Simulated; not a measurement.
**Convergence of InGaP₂ with the occupation rule**

All numbers below come from DFT r2SCAN, scalar-relativistic, plane waves, PAW.

```
In Ga P
1.0
     2.02737    1.17050    6.63434
    -2.02737    1.17050    6.63434
     0.00000   -2.34101    6.63434
In Ga P
1 1 2
Cartesian
  0.0000 0.0000 9.9564
  0.0000 0.0000 0.0044
  0.0000 0.0000 2.3799
  0.0000 0.0000 12.5381
```

```json
{
 "plane-wave cutoff": "500 eV",
 "Γ-centred k-mesh": "12×12×12",
 "spin treatment": "unpolarised"
}
```

The atoms are held and the occupation rule is swept. Energies are extrapolated to zero smearing and count from the reference run, 12×12×12 Γ-centred mesh, Gaussian smearing 0.02 eV. The cell isn't necessarily relaxed at this level. Pressure is positive in compression.

| rule, width (eV) | ΔE (meV/atom) | ΔF, free energy (meV/atom) | P (GPa) | largest change of a force component (eV/Å) | gap on mesh (eV) | width that the program used (eV) |
| --- | --- | --- | --- | --- | --- | --- |
| Gaussian 0.02 | ? | ? | ? | ? | ? | ? |
| Gaussian 0.2 | 0.00 | 0.00 | -1.94 | 0.000 | 0.946 | 0.2 |
| Fermi–Dirac 0.2 | 0.50 | -0.26 | -1.92 | 0.006 | 0.949 | 0.2 |
| Methfessel–Paxton 0.2 | ? | ? | ? | ? | ? | ? |
| Methfessel–Paxton 0.39 | ? | ? | ? | ? | ? | ? |
| cold 0.2 | 0.00 | 0.00 | -1.94 | 0.000 | 0.946 | 0.154 |
| cold 0.39 | 0.00 | 0.00 | -1.94 | 0.000 | 0.946 | 0.155 |
| tetrahedron | 0.00 | 0.00 | -1.94 | 0.000 | 0.946 | 0.1 |
| fixed | 0.00 | 0.00 | -1.94 | 0.000 | 0.946 | 0 |

**Question.** Fill in the withheld rows.

**Answer.** The withheld rows:

```json
{"rule, width (eV)": "Gaussian 0.02", "ΔE (meV/atom)": "0.00", "ΔF, free energy (meV/atom)": "0.00", "P (GPa)": "-1.94", "largest change of a force component (eV/Å)": "0.000", "gap on mesh (eV)": "0.946", "width that the program used (eV)": "0.02"}
{"rule, width (eV)": "Methfessel–Paxton 0.2", "ΔE (meV/atom)": "0.00", "ΔF, free energy (meV/atom)": "0.00", "P (GPa)": "-1.94", "largest change of a force component (eV/Å)": "0.000", "gap on mesh (eV)": "0.946", "width that the program used (eV)": "0.2"}
{"rule, width (eV)": "Methfessel–Paxton 0.39", "ΔE (meV/atom)": "-0.02", "ΔF, free energy (meV/atom)": "0.03", "P (GPa)": "-1.94", "largest change of a force component (eV/Å)": "0.001", "gap on mesh (eV)": "0.946", "width that the program used (eV)": "0.39"}
```

Time and hardware: 9 timed runs behind this (r2SCAN single point; inputs of 4 atoms) needed 91 s to 3.6 min of wall time each (median 2.9 min), on one thread of Intel Xeon at 2.5 GHz (Skylake/Cascade Lake) or virtual AMD Turin (Zen 5). Launch command: `dft run input.yaml --threads 1 --pin off --max-ram 2560MiB --backend cpu --events-out ev --progress --plain --runs-dir out`. The hosts were shared, and the program was a development build.
